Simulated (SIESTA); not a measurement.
## InPt3 (Yixunite) under changes of volume

One of the cells (16.174 Å³/atom); the others are scaled copies at fixed shape and fractional positions:

```
Pt In
1.0
     4.01441    0.00000    0.00000
     0.00000    4.01441    0.00000
     0.00000    0.00000    4.01441
Pt In
3 1
Direct
  0.50000 0.00000 0.50000
  0.00000 0.50000 0.50000
  0.50000 0.50000 0.00000
  0.00000 0.00000 0.00000
```

* Program: SIESTA 5.4.2
* Functional: PBEsol
* Potentials or basis: PseudoDojo 0.4 standard (PBEsol files)
* Basis: DZP (energy shift 0.003 Ry; two zetas on semicore shells)
* Grid cutoff: 800 Ry
* Energy shift: 0.003 Ry
* k mesh: 7 × 7 × 7
* Occupations: fermi-dirac, width 0.05 eV
* Spin: no spin polarisation

```tsv
volume (Å³/atom)	energy over the lowest point (meV/atom)	pressure (GPa)
14.905	?	?
15.222	46.60	16.8
15.539	19.69	10.6
16.174	0.00	-0.1
16.491	4.53	-4.3
16.808	17.07	-8.2
```

**Question.** What does the run at 14.905 Å³/atom give?

**Answer.** Energy over the lowest point 86.16 meV/atom; pressure 23.4 GPa.

Worked out: A Birch-Murnaghan fit of order 3 (a polynomial in V^(-2/3)) to the other rows has its minimum at 16.17 Å³/atom with B0 = V·E''(V) = 236 GPa and B' = 5.7. It gives 87.02 meV/atom at 14.905 Å³/atom, against the run's 86.16, and -dE/dV = 24.1 GPa, against 23.4.

Energies are extrapolated to zero smearing.

Caveats: short orbitals over semicore shells can move pressures by several GPa; the basis of atomic orbitals isn't converged, which shifts pressures, moduli and gaps.

Time and hardware: 6 timed runs behind this (PBEsol single point; inputs of 4 atoms) needed 2 to 2.7 min of wall time each (median 2.4 min), on one thread of Arm Neoverse V2. Launch command of the longest: `siesta < InPt3.fdf > InPt3.out 2>&1`. The hosts were shared, so the times are rough.
